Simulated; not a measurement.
# InGaAs2 (R3m): reference runs, part 2 of 2

Earlier steps stand in the parts before.

### Step 7. Single point, PBEsol, 26.72 Å³/atom

Input file input.yaml:

```yaml
crystal:
  lattice:
    - [2.1144150349, 1.2207580896, 6.9005105933]
    - [-2.1144150349, 1.2207580896, 6.9005105933]
    - [0.0, -2.4415161791, 6.9005105933]
  atoms:
    - { symbol: In, position: [0.624858, 0.624858, 0.624858] }
    - { symbol: As, position: [0.495604, 0.495604, 0.495604] }
    - { symbol: As, position: [0.00475, 0.00475, 0.00475] }
    - { symbol: Ga, position: [0.124789, 0.124789, 0.124789] }
hamiltonian:
  xc: pbesol
  pseudopotentials: { kind: paw }
kpoints:
  mp_grid: { grid: [7, 7, 7] }
scf:
  occupations: { method: fermi_dirac, width: 0.05 }
output:
  forces: true
  stress: true
  eigenvalues: true
```

Potentials or basis: built-in PAW.

On the command line:

```bash
dft run input.yaml --threads 2 --pin off --max-ram 5632MiB --backend cpu --events-out ev --progress --plain --runs-dir out
```

What it wrote:

```text
Warning: RAYON_NUM_THREADS=2 ignored (pool sized by the plan → 2); use --threads N
basis.fft_grid_basis auto: the FFT boxes are laid along the combinations [[1, 0, -1], [0, 1, -1], [0, 0, 1]] of the cell's own vectors, 4.229, 4.229 and 7.320 Å long. The dense box has 30×30×50 points. Along the cell's own vectors, as sized, it would have 50×50×50, 2.78 times as many. Of the 6 symmetry operations that the crystal satisfies within crystal.symmetry.tolerance (time reversal apart; of a slab, those that keep its plane) the dense box along the cell's own vectors carries 6, and the one as laid loses 4 of those. basis.fft_grid_basis: typed keeps the cell's own vectors: state it where this run's energies or levels are differenced outside the engine with another run's, or held beside a run that keeps those vectors.
Engine: dft, aarch64-unknown-linux-gnu
Pseudopotentials: kind: paw
Pseudopotential: In, paw, valence charge 13, recommended cutoff 420 eV (normal), In.paw
Pseudopotential: As, paw, valence charge 15, recommended cutoff 420 eV (normal), As.paw
Pseudopotential: Ga, paw, valence charge 13, recommended cutoff 420 eV (normal), Ga.paw
Functional definition: PBEsol
  exchange = pbesol_x
  correlation = pbesol_c
Crystal: 4 atoms, lattice volume = 106.869 Å³
Basis set: ecut = 420 eV, 2093 PW (Γ), FFT grids on a1−a3, a2−a3, a3, exchange–correlation on 60×60×100 points (8 copies of the dense FFT grid, shifted against one another)
Bands: 34, of which v1, the nominal top of the filled ones, is band 28 counted from 1 (27 counted from 0)
Symmetry: 6 space group operations
Space group: R3m (ITA 160), of the structure as read, at distance tolerance 4.7e-5 Å
k-points: 44 of 343 (time reversal used)
Non-local potential: In, projectors of the file, l = 0: 2, l = 1: 2, l = 2: 2, l = 3: 2
Non-local potential: As, projectors of the file, l = 0: 2, l = 1: 2, l = 2: 3, l = 3: 1
Non-local potential: Ga, projectors of the file, l = 0: 2, l = 1: 2, l = 2: 3, l = 3: 1
PAW form: soft (Blöchl's): semilocal exchange-correlation on the pseudo side does not see the compensation charge
PAW frozen core: In, regenerated for the run's functional, and the local potential with it (the file was generated under x = pbe(κ = 0.804, μ = 0.2195149727645171), c = pbe(β = 0.06672455060314922))
PAW frozen core: As, regenerated for the run's functional, and the local potential with it (the file was generated under x = pbe(κ = 0.804, μ = 0.2195149727645171), c = pbe(β = 0.06672455060314922))
PAW frozen core: Ga, regenerated for the run's functional, and the local potential with it (the file was generated under x = pbe(κ = 0.804, μ = 0.2195149727645171), c = pbe(β = 0.06672455060314922))
PAW one-centre angular grid: In, 590 points (default); XC on 64 Gauss nodes
PAW one-centre angular grid: As, 590 points (default); XC on 64 Gauss nodes
PAW one-centre angular grid: Ga, 590 points (default); XC on 64 Gauss nodes
Initial density: superposition of atomic densities (neutral atoms: chi_scale 0, normalization atom), corrected by the library's trained network
Initial wavefunctions: pseudopotential atomic-orbital guess
Functional: x = pbesol(κ = 0.804, μ = 0.12345679012345678), c = pbesol(β = 0.046)
SCF iter   1: F=—  HF=-18895.528430 eV  |F-HF|=—  |Δ(HF+E_count)|=         —  Δρ=3.83e-3  dr2=3.06e-2  ethr=1.77e-3  ⟨swp⟩=6.1  Hψ=5930  notcnv=0
preconditioner: auto → Resta (q_TF=auto, 2.450 Å⁻¹)  ε∞=3.4  [insulator: Δε(μ)=0.260 eV  Ē_g=13.971 eV  σ=0.050 eV  W_gap=0.71  n_scr=28 (ndim 8)  ℏωp=21.6 eV  f_vac=0.112  D(μ)=0.10/eV (n_scr^D=0)  ε∞_Penn≈3.4]
SCF iter   2: F=—  HF=-18895.517723 eV  |F-HF|=—  |Δ(HF+E_count)|=   1.07e-2  Δρ=1.91e-3  dr2=6.57e-3  ethr=5.46e-5  ⟨swp⟩=2.5  Hψ=2667  notcnv=0  defer=59
SCF iter   3: F=—  HF=-18895.516422 eV  |F-HF|=—  |Δ(HF+E_count)|=   1.30e-3  Δρ=5.97e-4  dr2=6.18e-4  ethr=1.17e-5  ⟨swp⟩=2.0  Hψ=2007  notcnv=0  defer=59
SCF iter   4: F=—  HF=-18895.516422 eV  |F-HF|=—  |Δ(HF+E_count)|=   8.00e-7  Δρ=2.79e-4  dr2=1.30e-4  ethr=1.10e-6  ⟨swp⟩=2.0  Hψ=2667  notcnv=0  defer=59
SCF iter   5: F=—  HF=-18895.516478 eV  |F-HF|=—  |Δ(HF+E_count)|=   5.68e-5  Δρ=1.37e-4  dr2=2.38e-5  ethr=2.32e-7  ⟨swp⟩=2.0  Hψ=2227  notcnv=0  defer=59
SCF iter   6: F=—  HF=-18895.516493 eV  |F-HF|=—  |Δ(HF+E_count)|=   1.43e-5  Δρ=4.09e-5  dr2=2.12e-6  ethr=4.24e-8  ⟨swp⟩=2.0  Hψ=2227  notcnv=0  defer=59
SCF iter   7: F=—  HF=-18895.516496 eV  |F-HF|=—  |Δ(HF+E_count)|=   3.29e-6  Δρ=1.47e-5  dr2=1.90e-7  ethr=3.78e-9  ⟨swp⟩=2.0  Hψ=2670  notcnv=0  defer=59
SCF iter   8: F=-18895.516496 eV  HF=-18895.516496 eV  |F-HF|=3.13e-8  |Δ(HF+E_count)|=   1.35e-7  Δρ=4.48e-6  dr2=1.96e-8  ethr=1.79e-10  ⟨swp⟩=8.5  Hψ=6706  notcnv=0
SCF 1 converged in 8 iterations: F = -18895.516496 eV  dr2 = 1.96e-8
SCF converged after 8 iterations
Free energy (F): -18895.516496 eV
Harris-Foulkes:  -18895.516496 eV  (|F-HF|=3.13e-8)
Internal energy: -18895.515507 eV  (E = F + TS)
E sigma→0 (E₀):  -18895.516002 eV
Entropy (-TS):   -0.000989 eV (-0.247 meV/atom)
Fermi energy:    7.172480 eV
--- Per-component energies (eV) ---
  E_band       = -671.594396
  E_kinetic    = 563.301476
  E_local      = -7407.424811  (includes V_loc(G=0)·N_el)
  E_nonlocal   = -542.105771
  E_hartree    = 3641.308912
  E_xc         = -437.524634
  E_vxc        = -314.122653  (∫ρ·V_xc dr)
  E_paw        = -9620.646326  (= ΣΔE_a)
  E_vpaw       = -253.861572  (= ΣTr[D̂ρ^β])
  E_aug_tail   = -0.000067  (compensation charges beyond the density's cutoff)
  E_ewald      = -5095.456024
  E_core_change = 3.031738  (= ΣΔE_core)
  E_smearing   = -0.000989  (= −TS)
  E_closure    = 0.000000  (closes the sum)
  Σ components = -18895.516496   (vs F -18895.516496, Δ=0.00e0)
--- Forces (eV/Å), atoms counted from 1 ---
  atom   1  In     0.00000000    -0.00000000    -0.02125059
  atom   2  As    -0.00000000    -0.00000000    -0.01758117
  atom   3  As     0.00000000     0.00000000     0.03597873
  atom   4  Ga     0.00000000     0.00000000     0.00284833
  max |Σ_I F_I| component: 4.71e-6 eV/Å
--- Stress (GPa, compression-positive) ---
       -2.711797       0.000000       0.000000
        0.000000      -2.711797       0.000000
        0.000000       0.000000      -2.583534
  P = ⅓ Tr σ = -2.6690 GPa (-26.690 kbar)
--- Band table (eV; the first three rows and the last of 44) ---
  k-point 0: bands = ["-28.0952", "-28.0952", "-28.0907", "-28.0865", "-28.0865", "-27.8544", "-27.8478", "-27.8478", "-27.8372", "-27.8372", "-7.7058", "-7.6576", "-7.6576", "-7.6143", "-7.6143", "-7.1900", "-7.1345", "-7.1345", "-7.0264", "-7.0264", "-4.8336", "-3.3717", "1.1226", "6.0184", "6.0184", "6.4968", "7.0141", "7.1241", "7.1241", "7.9646", "10.7498", "10.7498", "10.8292", "11.7247"]
  k-point 1: bands = ["-28.0952", "-28.0951", "-28.0906", "-28.0866", "-28.0865", "-27.8544", "-27.8478", "-27.8478", "-27.8372", "-27.8371", "-7.7050", "-7.6626", "-7.6543", "-7.6157", "-7.6140", "-7.1987", "-7.1372", "-7.1255", "-7.0313", "-7.0256", "-4.6475", "-3.2589", "1.2067", "4.6229", "5.2059", "5.7976", "6.6884", "6.7216", "8.2994", "9.0553", "10.4357", "11.2465", "11.3436", "11.5689"]
  k-point 2: bands = ["-28.0953", "-28.0949", "-28.0904", "-28.0866", "-28.0865", "-27.8543", "-27.8479", "-27.8477", "-27.8372", "-27.8369", "-7.7052", "-7.6718", "-7.6475", "-7.6187", "-7.6127", "-7.2330", "-7.1269", "-7.1077", "-7.0408", "-7.0210", "-4.1366", "-3.0124", "1.2521", "3.1895", "3.8191", "5.4010", "5.8066", "6.0426", "8.9420", "9.6104", "10.3249", "12.0795", "12.3989", "12.4471"]
  k-point 43: bands = ["-28.0952", "-28.0951", "-28.0906", "-28.0866", "-28.0865", "-27.8544", "-27.8478", "-27.8478", "-27.8372", "-27.8371", "-7.7039", "-7.6625", "-7.6540", "-7.6156", "-7.6138", "-7.2050", "-7.1349", "-7.1259", "-7.0314", "-7.0256", "-4.1969", "-3.9540", "2.7404", "3.2896", "5.1564", "5.8537", "5.9071", "6.6139", "8.7082", "9.6278", "10.2577", "11.5165", "11.5555", "11.9652"]
```

Wall time 7.4 s (2 threads of Arm Neoverse V2, shared host); peak memory 0.42 GiB.

Results:

```yaml
Free_energy: -18895.5165 eV
Pressure: -2.7 GPa
Largest_force: 0.036 eV/Å
Band_gap_on_the_k_mesh: none (metal or under the smearing width)
```

Caveat: the PAW data sets come from PBE, with cores solved anew for the run's functional, which leaves a small shift of forces and pressure.

### Step 8. Single point, PBEsol, 27.25 Å³/atom (volume scaled by 1.02)

input.yaml: that of step 7 with these lines changed.

```diff
@@ -2,5 +2,5 @@
   lattice:
-    - [2.1144150349, 1.2207580896, 6.9005105933]
-    - [-2.1144150349, 1.2207580896, 6.9005105933]
-    - [0.0, -2.4415161791, 6.9005105933]
+    - [2.1284181916, 1.2288428159, 6.9462106708]
+    - [-2.1284181916, 1.2288428159, 6.9462106708]
+    - [0.0, -2.4576856316, 6.9462106708]
   atoms:
@@ -21 +21,5 @@
   eigenvalues: true
+  write_density: true
+  write_potential: true
+  elf: true
+  volumetric_format: npy
```

On the command line:

```bash
dft run input.yaml --threads 2 --pin off --max-ram 5632MiB --backend cpu --events-out ev --progress --plain --runs-dir out
```

Run time: 10 s. Hardware: 2 threads of Arm Neoverse V2, shared host; peak memory 0.43 GiB.

The run converged. Its results:

```
Free energy            : -18895.4747 eV
Pressure               : -3.6 GPa
Largest force          : 0.020 eV/Å
Band gap on the k mesh : none (metal or under the smearing width)
```

Caveat: the PAW data sets come from PBE, with cores solved anew for the run's functional, which leaves a small shift of forces and pressure.

### Step 9. Single point, PBEsol, 27.79 Å³/atom (volume scaled by 1.04)

input.yaml: that of step 8 with these lines changed.

```diff
@@ -2,5 +2,5 @@
   lattice:
-    - [2.1284181916, 1.2288428159, 6.9462106708]
-    - [-2.1284181916, 1.2288428159, 6.9462106708]
-    - [0.0, -2.4576856316, 6.9462106708]
+    - [2.1422394762, 1.2368225383, 6.9913171988]
+    - [-2.1422394762, 1.2368225383, 6.9913171988]
+    - [0.0, -2.4736450764, 6.9913171988]
   atoms:
@@ -21,5 +21 @@
   eigenvalues: true
-  write_density: true
-  write_potential: true
-  elf: true
-  volumetric_format: npy
```

Potentials or basis: built-in PAW.

On the command line:

```bash
dft run input.yaml --threads 2 --pin off --max-ram 5632MiB --backend cpu --events-out ev --progress --plain --runs-dir out
```

Run time: 7.2 s. Hardware: 2 threads of Arm Neoverse V2, shared host; peak memory 0.43 GiB.

Results (log left out):

```
Free energy            : -18895.4215 eV
Pressure               : -4.4 GPa
Largest force          : 0.036 eV/Å
Band gap on the k mesh : none (metal or under the smearing width)
```

Caveat: the PAW data sets come from PBE, with cores solved anew for the run's functional, which leaves a small shift of forces and pressure.

### Step 10. Single point, PBEsol, 28.32 Å³/atom (volume scaled by 1.06)

input.yaml: that of step 9 with these lines changed.

```diff
@@ -2,5 +2,5 @@
   lattice:
-    - [2.1422394762, 1.2368225383, 6.9913171988]
-    - [-2.1422394762, 1.2368225383, 6.9913171988]
-    - [0.0, -2.4736450764, 6.9913171988]
+    - [2.1558846815, 1.2447006012, 7.0358490822]
+    - [-2.1558846815, 1.2447006012, 7.0358490822]
+    - [0.0, -2.4894012024, 7.0358490822]
   atoms:
```

On the command line:

```bash
dft run input.yaml --threads 2 --pin off --max-ram 5632MiB --backend cpu --events-out ev --progress --plain --runs-dir out
```

Wall time 7.3 s (2 threads of Arm Neoverse V2, shared host); peak memory 0.43 GiB.

Results (log left out):

```
Free energy            : -18895.3582 eV
Pressure               : -5.1 GPa
Largest force          : 0.052 eV/Å
Band gap on the k mesh : none (metal or under the smearing width)
```

Caveat: the PAW data sets come from PBE, with cores solved anew for the run's functional, which leaves a small shift of forces and pressure.

### Step 11. Equation of state, PBEsol

This step only gathers the single runs of the series.

What came out:

| Item | Value |
| --- | --- |
| Equilibrium volume | 25.44 Å³/atom |
| Bulk modulus at fixed shape and positions | 61 GPa |
| Pressure derivative of the bulk modulus | 4.8 |

Energy against volume, from the lowest point:
```
volume (Å³/atom)  energy (meV/atom)
          25.114               0.52
          25.649               0.00
          26.183               3.58
          26.717              10.81
          27.252              21.25
          27.786              34.56
          28.320              50.38
```

Caveat: the cell was scaled at fixed shape and fractional positions, which overstates the stiffness of a crystal with free parameters, most of all of layers and chains.

### Step 12. Summary

| task | cell | gap on the mesh (eV) | pressure (GPa) | largest force (eV/Å) |
| --- | --- | --- | --- | --- |
| single point | as given | none | -2.7 | 0.04 |
| single point | atoms moved at random, drawn with an rms of 0.05 Å | none | -2.5 | 0.69 |
| equation of state | as given | - | - | - |

Alike in all rows: level PBEsol; potentials or basis built-in PAW; no spin polarisation; k mesh 7 × 7 × 7; cutoff (eV) 420; smearing fermi-dirac 0.05 eV.

Caveats: the PAW data sets come from PBE, with cores solved anew for the run's functional, which leaves a small shift of forces and pressure (some runs); the cell was scaled at fixed shape and fractional positions, which overstates the stiffness of a crystal with free parameters, most of all of layers and chains (some runs).

Total energies depend on the potentials used, so only differences within one code and one set of settings carry meaning.
